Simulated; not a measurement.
## Calculated ⁷⁹Br NMR of the central transition for CaBr2

Cell: a computed structure from the Materials Project (it need not be an observed phase), whose atoms a relaxation with PBE at fixed cell left in place.

```cif
data_CaBr2
_symmetry_space_group_name_H-M 'P4_2/mnm'
_symmetry_Int_Tables_number 136
_cell_length_a 6.8081
_cell_length_b 6.8081
_cell_length_c 4.3799
_cell_angle_alpha 90.000
_cell_angle_beta 90.000
_cell_angle_gamma 90.000
loop_
_atom_site_label
_atom_site_type_symbol
_atom_site_symmetry_multiplicity
_atom_site_Wyckoff_symbol
_atom_site_fract_x
_atom_site_fract_y
_atom_site_fract_z
Ca Ca 2 a 0.0000 0.0000 0.0000
Br Br 4 f 0.8023 0.1977 0.5000
```

One atom of each set is listed.

The numbers come from a DFT calculation (PBE, plane waves and PAW, scalar-relativistic, 420 eV cutoff, Γ-centred 5×5×8 k-points, Fermi–Dirac smearing 0.01 eV).

⁷⁹Br has I = 3/2 and Q = 308.7 mb (Pyykkö 2018); at 21.1 T its Larmor frequency is ν₀ = 225.9 MHz. Only the quadrupole interaction is simulated: positions count from each site's isotropic chemical shift, and shift anisotropy, dipolar and J coupling are left out.

Task: Give C_Q, η, the quadrupolar product P_Q = |C_Q|(1 + η²/3)^½, the second-order isotropic shift and the breadth of the pattern (static powder) for each Br site.

Result: 

| site | first shell | C_Q (MHz) | η | P_Q (MHz) | δ_QIS (ppm) | breadth (kHz) |
| --- | --- | --- | --- | --- | --- | --- |
| Br | 3 Ca at 2.90–2.91 Å | -92.2 | 0.50 | 96.0 | -4513 | 7101 |

δ_QIS = −(ν_Q²/30ν₀²)[I(I+1) − 3/4](1 + η²/3) × 10⁶ ppm with ν_Q = 3|C_Q|/[2I(2I−1)]; it falls as 1/B₀² in ppm, and the breadth as 1/B₀ in kHz.

At Br V_zz stands upright on the plane through its three neighbours (within 1°).

With ν_Q/ν₀ up to 0.20, terms beyond second order are no longer negligible.

The run behind this (6 atoms in its input) needed 44 s on one thread of Arm Neoverse N1. The command was `dft run input.yaml --threads 1 --pin off --max-ram 3072MiB --backend cpu --events-out ev --progress --plain --runs-dir out`. The host was shared, and the program was a development build.
